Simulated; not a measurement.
The system is Yb.

```
Yb
1.0
     3.87990    0.00000    0.00000
    -1.93995    3.36009    0.00000
     0.00000    0.00000    6.38590
Yb
2
Cartesian
  1.9400 1.1200 4.7894
  0.0000 2.2401 1.5965
```

This isn't the form of Yb at room conditions, which is fcc.

Base run:

* Program: an electronic-structure code
* Functional: PBEsol
* Potentials or basis: all-electron LAPW, non-relativistic
* Cutoff: 125 eV
* Density cutoff: 499 eV
* Basis error allowed: 0.001 eV/atom
* k mesh: 8 × 8 × 4
* Occupations: fermi-dirac, width 0.05 eV
* Spin: collinear spin, ferromagnetic start
* Starting moments: [1.0, 1.0] μB

Its results: pressure 1.2 GPa; net moment 0.00 μB per cell.

Q: After a change of settings the same cell gave: pressure -3.3 GPa; net moment 0.00 μB per cell. Which change was it?
A. potentials or basis from all-electron LAPW, non-relativistic to all-electron PAW datasets made for the crystal
B. functional from PBEsol to r2SCAN; potentials or basis from all-electron LAPW, non-relativistic to all-electron LAPW, scalar-relativistic
C. functional from PBEsol to LDA; potentials or basis from all-electron LAPW, non-relativistic to all-electron LAPW, scalar-relativistic
D. potentials or basis from all-electron LAPW, non-relativistic to all-electron LAPW, scalar-relativistic; hubbard terms from none to Yb f U = 4 eV

A: A.

Caveats: an open f shell can end in a state above the lowest; relativity is left out, which matters for the heavier elements (some runs).

Not every run made on this cell is shown here.

Cost: 10 timed runs behind this (inputs of 2 atoms) took 35 s to 5.9 min of wall time each (median 57 s), on 2 threads of AMD EPYC (Zen 3) or Arm Neoverse V1. Of these: LDA band structure, 37 s; PBEsol band structure (5 runs), 35 to 58 s each; r2SCAN band structure, 5.6 min. The times give a sense of scale, and aren't a controlled comparison. The hosts were shared with other jobs. The program was a development build.
